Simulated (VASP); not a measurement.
The system is BaHg.

```
CELL_PARAMETERS angstrom
4.17876 0.00000 0.00000
0.00000 4.17876 0.00000
0.00000 0.00000 4.17876
ATOMIC_POSITIONS crystal
Ba 0.00000 0.00000 0.00000
Hg 0.50000 0.50000 0.50000
```

The cell comes from a database or a generator and needn't be the stable form of this composition.

Base run:

```yaml
Program: VASP 6.6.1
Functional: revPBE
Potentials_or_basis: VASP PAW PBE potentials, release 64 (Ba_sv, Hg)
Cutoff: 520 eV
k_mesh: 5 × 5 × 5
Occupations: methfessel-paxton, width 0.1 eV
Spin: no spin polarisation
```

Its results: band gap on the k mesh none (metal or under the smearing width); pressure 1.8 GPa.

The run is repeated on the same cell with these changes: functional from revPBE to PBEsol. What comes out?

Band gap on the k mesh none (metal or under the smearing width); pressure -1.2 GPa.

PBEsol binds more tightly than revPBE, so the same cell stands under less pressure.

Caveats: the PAW data sets were made with another functional, which shifts forces and pressure a little.

Wall times with 2 atoms in the input: revPBE single point, 6.2 s; PBEsol single point, 6.5 s. They ran on one MPI rank of Intel Xeon Platinum 8488C (Sapphire Rapids). Launch command: `mpirun -np 1 vasp_std > vasp.out`. This isn't a like-for-like benchmark. The hosts were shared with other jobs, which can slow a run.
